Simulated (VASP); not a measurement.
Si2N2O (Sinoite):

```
CELL_PARAMETERS angstrom
4.43450 -2.74650 0.00000
4.43450 2.74650 0.00000
0.00000 0.00000 4.84900
ATOMIC_POSITIONS crystal
Si 0.02780 0.33380 0.23100
Si 0.97220 0.66620 0.73100
Si 0.66620 0.97220 0.23100
Si 0.33380 0.02780 0.73100
O 0.78750 0.21250 0.27000
O 0.21250 0.78750 0.77000
N 0.09130 0.34410 0.87600
N 0.90870 0.65590 0.37600
N 0.65590 0.90870 0.87600
N 0.34410 0.09130 0.37600
```

| Property | Result |
| --- | --- |
| Program | VASP 6.6.1 |
| Task | single point |
| Functional | PBE |
| Potentials or basis | VASP PAW PBE potentials, release 64 (Si, O, N) |
| Cutoff | 520 eV |
| k mesh | 6 × 6 × 6 |
| Occupations | fermi-dirac, width 0.05 eV |
| Spin | no spin polarisation |

On this cell: pressure 6.2 GPa; largest force 2.204 eV/Å; band gap on the k mesh 5.21 eV, direct.

The same run follows on a disturbed copy (atoms moved at random, drawn with an rms of 0.05 Å):

```
Si O N
1.0
     4.43450   -2.74650    0.00000
     4.43450    2.74650    0.00000
     0.00000    0.00000    4.84900
Si O N
4 2 4
Direct
  0.03541 0.32444 0.23109
  0.97380 0.66356 0.72766
  0.66175 0.97797 0.22862
  0.33034 0.04034 0.72469
  0.79176 0.19875 0.26484
  0.20565 0.79038 0.76275
  0.07540 0.35299 0.87365
  0.89595 0.65197 0.36880
  0.65242 0.90176 0.87388
  0.33731 0.09921 0.38039
```

**Question.** What changes?

**Answer.** The energy moves by +37.4 meV/atom; pressure 8.0 GPa; largest force 3.697 eV/Å; band gap on the k mesh 5.10 eV, direct.

Forces in eV/Å, atoms in the order of the input:
```
Si  -2.238  2.006 -1.927
Si   1.705  2.494 -2.130
Si  -0.313 -1.880 -1.569
Si  -2.967  0.089  0.330
O    1.908  0.168  0.348
O    1.232  0.126  0.055
N   -1.223 -2.972  1.579
N    0.825  0.566  1.886
N    0.684  0.164  1.185
N    0.387 -0.761  0.244
```

Stress tensor (GPa, compression positive):
```
 4.73  1.20 -0.43
 1.20 13.31 -2.28
-0.43 -2.28  5.85
```

Caveats: forces of over 1 eV/Å show positions far from the minimum, so gaps and moduli don't describe the material at rest (some runs).

A k mesh can miss the band edges.

Time and hardware: of two timed runs behind this (PBE single point; inputs of 10 atoms), the shorter took 4.1 min of wall time and the longer 7.1 min, on one MPI rank of Intel Xeon Platinum 8488C (Sapphire Rapids). Launch command: `mpirun -np 1 vasp_std > vasp.out`. The hosts were shared, so the times are rough.
